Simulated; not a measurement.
## TiO₂ (anatase sites, I4_1/amd): zone-centre phonons and dielectric response

From the experimental literature:
- Raman mode: 143 cm⁻¹ (anatase Raman band, lowest listed; Raman spectroscopy, 532 nm; powder; calcined at 500 °C, minor rutile admixture; “Structural Transformations of Hydrolysates Obtained from Ti-, Zr-, and Ti, Zr-Solutions Used for Clay Pillaring: Towards Understanding of the Mixed Pillars Nature”, 2018, pmc:6337573)
- Raman mode: 395 cm⁻¹ (third anatase peak (B1g); Raman spectroscopy; porous, oxygen-deficient TinO2n-1 crystals; one value quoted for the series although peaks shift slightly with composition; symmetry not assigned in passage; “Porous single-crystalline titanium dioxide at 2 cm scale delivering enhanced photoelectrochemical performance”, 2019, pmc:6689047)
- Raman mode: 515 cm⁻¹ (anatase Raman band, fourth listed; Raman spectroscopy, 532 nm; powder; calcined at 500 °C, minor rutile admixture; “Structural Transformations of Hydrolysates Obtained from Ti-, Zr-, and Ti, Zr-Solutions Used for Clay Pillaring: Towards Understanding of the Mixed Pillars Nature”, 2018, pmc:6337573)

Perturbation theory with PBEsol in a PAW code on the PBEsol cell, ground state and force constants on an 8×8×8 mesh. Spin-unpolarised throughout.

The symmetry is I4_1/amd (No. 141, tetragonal); conventional cell a = 3.769 Å, c = 9.555 Å, 11.31 Å³ an atom. Ti has 6 O at 1.93–1.98 Å and 4 Ti at 3.04 Å; O has 3 Ti at 1.93–1.98 Å.

```cif
data_structure
_symmetry_space_group_name_H-M 'P 1'
_symmetry_Int_Tables_number 1
_cell_length_a 5.4706
_cell_length_b 5.4706
_cell_length_c 5.4706
_cell_angle_alpha 139.696
_cell_angle_beta 139.696
_cell_angle_gamma 58.316
_cell_volume 67.88
loop_
_atom_site_label
_atom_site_type_symbol
_atom_site_fract_x
_atom_site_fract_y
_atom_site_fract_z
_atom_site_occupancy
Ti1 Ti 0.00000 0.00000 0.00000 1
Ti2 Ti 0.75000 0.25000 0.50000 1
O1 O 0.95749 0.45749 0.50000 1
O2 O 0.20749 0.20749 0.00000 1
O3 O 0.54251 0.04251 0.50000 1
O4 O 0.79251 0.79251 0.00000 1
```

Optical modes without the longitudinal term:
```tsv
ω (cm⁻¹)	degeneracy	IR intensity, summed over the level ((D/Å)²/amu)
134	2	0.00
169	2	0.00
228	2	146.94
328	1	78.89
373	1	0.00
418	2	112.97
490	1	0.00
512	1	0.00
537	1	0.00
618	2	0.00
```

The zone-centre optical frequencies run from 134 to 618 cm⁻¹, none imaginary (the rest of the zone wasn't tested). With the long-range field the highest mode reaches 841 cm⁻¹. Of the real levels 3 are infrared active, the strongest at 228 cm⁻¹.

The electronic dielectric tensor ε∞ is 6.85 along x and y, 6.28 along z. With the ions relaxed, ε⁰ is 62 along x and y, 29 along z. Born charges, averaged over directions: Ti +6.27, O -3.14 e. The program notes that the ground state's band table doesn't vouch for all the bands that the response reads.

For comparison, on the r2SCAN cell the mean ε∞ is 6.01 with r2SCAN (ground state on 8×8×8; least gap 2.53 eV).

Calculation and measurement side by side:
- Raman mode at 143 cm⁻¹ (anatase Raman band, lowest listed): the nearest PBEsol mode at Γ lies at 134 cm⁻¹ (-6.5 %).
- Raman mode at 395 cm⁻¹ (third anatase peak (B1g)): the nearest PBEsol mode at Γ lies at 373 cm⁻¹ (-5.6 %).
- Raman mode at 515 cm⁻¹ (anatase Raman band, fourth listed): the nearest PBEsol mode at Γ lies at 512 cm⁻¹ (-0.6 %).
Reports marked as nanostructured, strained, doped, implanted or mixed samples, and transport gaps, were set aside. Modes are paired by degeneracy and infrared activity, where the label gives them, and frequency; they are harmonic.

Cost: 7 timed runs behind this took 6.9 s to 2.1 min of wall time each (median 15 s), on 2 threads of AMD EPYC 7R13 (Zen 3), plus one NVIDIA H100 GPU for 2 of the runs. For example: PBE band structure (6 atoms), 6.9 s on 2 threads; PBE relaxation (6 atoms), 11 s on 2 threads; r2SCAN single point (6 atoms), 11 s on 2 threads; PBEsol relaxation (6 atoms), 15 s on 2 threads; r2SCAN relaxation (6 atoms), 26 s on 2 threads; PBEsol phonon run, 2.1 min on one NVIDIA H100 GPU, with 2 threads. Each time covers all that its run computed. The hosts were shared with other jobs. The program was a development build.
